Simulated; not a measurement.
## One structure, 3 elements: Cu3Ni, Cu3Pd, Cu3Pt

Plane-wave DFT with scalar-relativistic PAW potentials, cutoff 420 eV, Γ-centred meshes chosen by cell and gap, Gaussian smearing with energies taken to zero width. Every cell was relaxed (cell and atoms) in a run of its own, within the symmetry of its start. Functional: PBE.

All members share space group Pm-3m and the same sites; only the element on one set of sites changes (Ni, Pd, Pt). Members needn't be the stable form of their composition. Energies over the elements, where given, are against the elements' standard states in the same functional (H₂, N₂, O₂ and halogens uncorrected, Hg as a solid). The first member:

Space group Pm-3m (No. 221). a = 3.596 Å, b = 3.596 Å, c = 3.596 Å, α = 90.00°, β = 90.00°, γ = 90.00°
```
atom site symmetry x y z
  Cu    3c    4/mm.m  0.0000  0.5000  0.5000
  Ni    1a m-3m  0.0000  0.0000  0.0000
```

| compound | V (Å³/atom) | a (Å) | energy over elements (eV/atom) |
| --- | --- | --- | --- |
| Cu3Ni | 11.63 | 3.596 | 0.017 |
| Cu3Pt | 12.94 | 3.727 | -0.135 |

Task: Predict the member with Pd.

Result: V (Å³/atom) 12.86, a (Å) 3.719, energy over elements (eV/atom) -0.098. Interpolating linearly in period between Ni and Pt would give 12.28 Å³/atom (4.5 % too small), with -0.059 eV/atom over the elements. Over the whole series the volume grows at each step down the group; all are metallic on the mesh; binding against the elements strengthens. Pt is hardly larger than Pd here (12.94 against 12.86 Å³/atom), as one expects from the lanthanide contraction and relativistic shrinking of 6s.

Spin-orbit coupling is left out, which matters for the bands of heavy elements. Spin polarisation was left out, and a magnetic state may lie lower.

Time and hardware: 7 timed runs behind this took 4.2 to 68 s of wall time each (median 17 s), on one thread of Arm Neoverse V1 or Intel Xeon 6975P-C (Granite Rapids), where recorded. Launch command of the longest: `dft run input.yaml --threads 1 --pin off --max-ram 2560MiB --backend cpu --events-out ev --progress --plain --runs-dir out`. Some hosts were shared, so the times are rough. The program was a development build.
